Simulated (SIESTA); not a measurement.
LaSb under changes of volume

One of the cells (34.853 Å³/atom); the others are scaled copies at fixed shape and fractional positions:

```
CELL_PARAMETERS angstrom
0.00000 3.26649 3.26649
3.26649 0.00000 3.26649
3.26649 3.26649 0.00000
ATOMIC_POSITIONS crystal
La 0.00000 0.00000 0.00000
Sb 0.50000 0.50000 0.50000
```

* Program: SIESTA 5.4.2
* Functional: PBE
* Potentials or basis: PseudoDojo 0.4 standard (PBE files)
* Basis: DZP (energy shift 0.003 Ry; two zetas on semicore shells)
* Grid cutoff: 800 Ry
* Energy shift: 0.003 Ry
* k mesh: 7 × 7 × 7
* Occupations: fermi-dirac, width 0.05 eV
* Spin: no spin polarisation

| volume (Å³/atom) | energy over the lowest point (meV/atom) | pressure (GPa) |
| --- | --- | --- |
| 32.120 | ? | ? |
| 32.803 | 38.29 | 4.8 |
| 33.487 | 20.64 | 3.5 |
| 34.853 | 2.20 | 1.0 |
| 35.537 | 0.00 | 0.0 |
| 36.220 | 1.96 | -1.0 |

Problem. What does the run at 32.120 Å³/atom give?

Solution. Energy over the lowest point 62.10 meV/atom; pressure 6.4 GPa.

Worked out: A Birch-Murnaghan fit of order 3 (a polynomial in V^(-2/3)) to the other rows has its minimum at 35.54 Å³/atom with B0 = V·E''(V) = 49 GPa and B' = 5.3. It gives 62.42 meV/atom at 32.120 Å³/atom, against the run's 62.10, and -dE/dV = 6.5 GPa, against 6.4.

Energies are extrapolated to zero smearing.

Caveats: the basis of atomic orbitals isn't converged, which shifts pressures, moduli and gaps.

Cost: 6 timed runs behind this (PBE single point; inputs of 2 atoms) took 45 to 61 s of wall time each (median 54 s), on one thread of Intel Xeon 6975P-C (Granite Rapids). Launch command of the longest: `siesta LaSb.fdf > LaSb.out 2>&1`. The hosts were shared, so the times are rough.
